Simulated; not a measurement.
# VRe: strain energy, fitted

VRe, Cmmm, a = 3.041 Å, b = 4.379 Å, c = 4.247 Å. The structure is a Materials Project entry; whether it is the stable form wasn't checked. The program: PBE, PAW, 420 eV, Γ-centred 14×10×10 mesh on 4 atoms, Gaussian smearing 0.10 eV; no spin polarisation. Series: strain along c alone, the other axes held, atoms fixed by symmetry; x is the strain in per cent. y is the free energy over the unstrained cell, V0 = 14.141 Å³/atom.

| x (%) | y (meV/atom) |
| --- | --- |
| -6.0 | ? |
| -4.0 | 35.02 |
| -2.0 | 8.72 |
| 0.0 | 0.00 |
| 2.0 | 7.28 |
| 4.0 | 28.97 |
| 6.0 | 63.17 |

Fit y = c2 x² + c3 x³ to the other rows, turn c2 into a modulus, and predict the missing energy.

Least squares on the rows shown. y = 2.0110 x² − 0.043499 x³. In eV per unit strain² c2 is 20.11; this is C33 with relaxed ions (E = ½ C33 V0 ε²): 2 × 20.11 × 160.2 / (14.141) = 456 GPa. The unstrained cell keeps some stress along the strain, worth a slope of -0.26 meV/atom per %, which the form leaves out. At x = -6.0 the fit asked for gives 81.79 meV/atom. The run gave 81.19 meV/atom, so the fit is 0.60 meV/atom too high, within twice the rms miss on the fitted rows (0.31 meV/atom).

Spin–orbit coupling is left out, which can shift energies with elements as heavy as these.

Cost: 7 of the runs behind this (PBE single point; inputs of 4 atoms) needed 25 to 34 s of wall time each (median 27 s), on one thread (processor not recorded). The program was a development build.
